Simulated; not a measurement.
SnSeS:

```
CELL_PARAMETERS angstrom
3.76020 0.00000 0.00000
-1.88010 3.25643 0.00000
0.00000 0.00000 6.36403
ATOMIC_POSITIONS crystal
Sn 0.33333 0.66667 0.00765
Se 0.00000 0.00000 0.75771
S 0.66667 0.33333 0.23464
```

The cell comes from a database or a generator and needn't be the stable form of this composition.

Base run:

| Property | Result |
| --- | --- |
| Program | unnamed code |
| Functional | HSE06 |
| Potentials or basis | built-in PAW |
| Cutoff | 420 eV (not typed: the program's choice for these potentials) |
| k mesh | 6 × 6 × 4 |
| Occupations | fermi-dirac, width 0.05 eV |
| Spin | no spin polarisation |

Its results: band gap on the k mesh 1.70 eV, indirect (least direct gap 2.19 eV); pressure -0.9 GPa; largest force 0.225 eV/Å.

Question: The run is repeated on the same cell with these changes: functional from HSE06 to PBE0. What comes out?

Answer: Band gap on the k mesh 2.37 eV, indirect (least direct gap 2.83 eV); pressure -1.0 GPa; largest force 0.247 eV/Å.

Caveats: spin-orbit coupling is left out, which moves the levels of the heavy elements; this functional lacks dispersion, which binds the layers, so the pressure and a relaxed spacing across them are unreliable; the PAW data sets come from PBE, with cores solved anew for the run's functional, which leaves a small shift of forces and pressure; the thresholds are loose for stress.

Wall-clock times with 3 atoms in the input: HSE06 band structure, 73 s; PBE0 band structure, 91 s. They ran on one NVIDIA H100 GPU, with 2 threads of AMD EPYC 7R13 (Zen 3). Each time covers all that its run computed. The hosts were shared, so the times are rough. The program was a development build.
